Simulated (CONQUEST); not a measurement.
Crystal: InP.

```xyz
4
Lattice="4.1444 0.0000 0.0000 0.0000 4.1444 0.0000 0.0000 0.0000 5.8610" Properties=species:S:1:pos:R:3 pbc="T T T"
In    0.0000    0.0000    0.0000
In    2.0722    2.0722    2.9305
P     0.0000    2.0722    1.4652
P     2.0722    0.0000    4.3957
```

* Program: CONQUEST 1.3
* Task: single point
* Functional: PBE
* Potentials or basis: PseudoDojo NC PBE, SZ, grid cutoff 120 Ha
* k mesh: 7 × 7 × 5
* Occupations: fermi-dirac, width 0.05 eV
* Spin: no spin polarisation

On this cell: pressure 7.8 GPa; largest force zero by symmetry; band gap on the k mesh 1.02 eV.

The same run follows on a disturbed copy (atoms moved at random, drawn with an rms of 0.05 Å):

```xyz
4
Lattice="4.1444 0.0000 0.0000 0.0000 4.1444 0.0000 0.0000 0.0000 5.8610" Properties=species:S:1:pos:R:3 pbc="T T T"
In    2.0215    2.1052    2.9286
In    4.0936    0.0331    5.8591
P     0.0657    2.0921    1.4692
P     2.1379    0.0199    4.3997
```

Task: What does the disturbed cell give?

Result: The energy moves by +39.1 meV/atom; pressure 8.2 GPa; largest force 1.365 eV/Å; band gap on the k mesh 0.79 eV.

Forces on the atoms (eV/Å):
```
In   1.325 -0.139  0.299
In   1.325 -0.139  0.299
P   -1.319  0.135 -0.300
P   -1.319  0.135 -0.300
```

Caveats: the atomic basis is small; spin-orbit coupling is left out, which moves the levels of the heavy elements; an odd mesh through Γ misses points on the zone boundary, where band edges often lie; the basis of atomic orbitals isn't converged, which shifts pressures, moduli and gaps.

Timing: of two timed runs behind this (PBE single point), the shorter took 20 s of wall time and the longer 22 s, on one thread of Intel Xeon Platinum 8259CL (Skylake/Cascade Lake). Launch command: `Conquest`. The hosts were shared with other jobs.
